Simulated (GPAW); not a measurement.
The system is CuO (Tenorite).

```
CELL_PARAMETERS angstrom
2.34185 -1.71130 0.00000
2.34185 1.71130 0.00000
-0.85003 0.00000 5.05787
ATOMIC_POSITIONS crystal
Cu 0.50000 0.00000 0.50000
Cu 0.00000 0.50000 0.00000
O 0.41840 0.58160 0.75000
O 0.58160 0.41840 0.25000
```

Program: GPAW 26.7.0. Alike in all runs: task single point; no spin polarisation; cell as given.

Problem. Order these runs on this cell by their pressure, lowest first.
A. level PBE; potentials or basis GPAW PAW data sets (gpaw-data 1.2.1), pw; k mesh 10 × 10 × 5; cutoff (eV) 800; smearing fermi-dirac 0.05 eV
B. level PBEsol+U; potentials or basis PAW data sets generated in the run's folder for this functional, pw; U Cu d U = 4.5 eV; k mesh 8 × 8 × 4; cutoff (eV) 650; smearing fermi-dirac 0.01 eV
C. level PBE+U; potentials or basis PAW data sets generated in the run's folder for this functional, pw; U Cu d U = 3.5 eV; k mesh 8 × 8 × 4; cutoff (eV) 650; smearing fermi-dirac 0.01 eV
D. level LDA+U; potentials or basis the program's PAW data sets (release 1.2.1) made for this functional, pw; U Cu d U = 1 eV; k mesh 8 × 8 × 4; cutoff (eV) 650; smearing fermi-dirac 0.01 eV

Solution. D (-10.5 GPa), B (-3.4 GPa), C (5.0 GPa), A (7.9 GPa).

Caveats: the run has no spin polarisation; the cutoff is short for stress and forces, so pressures can be off by a GPa or more (some runs); U without spin polarisation on a metal has little footing (some runs).

Not every run made on this cell is shown here.

Wall time of the runs with 4 atoms in the input: PBE+U single point, 1.7 min; PBEsol+U single point, 2.7 min; LDA+U single point, 2.7 min; PBE single point, 5 min. They ran on one thread of various Arm Neoverse and Intel Xeon processors. This isn't a like-for-like benchmark. The hosts were shared with other jobs, which can slow a run.
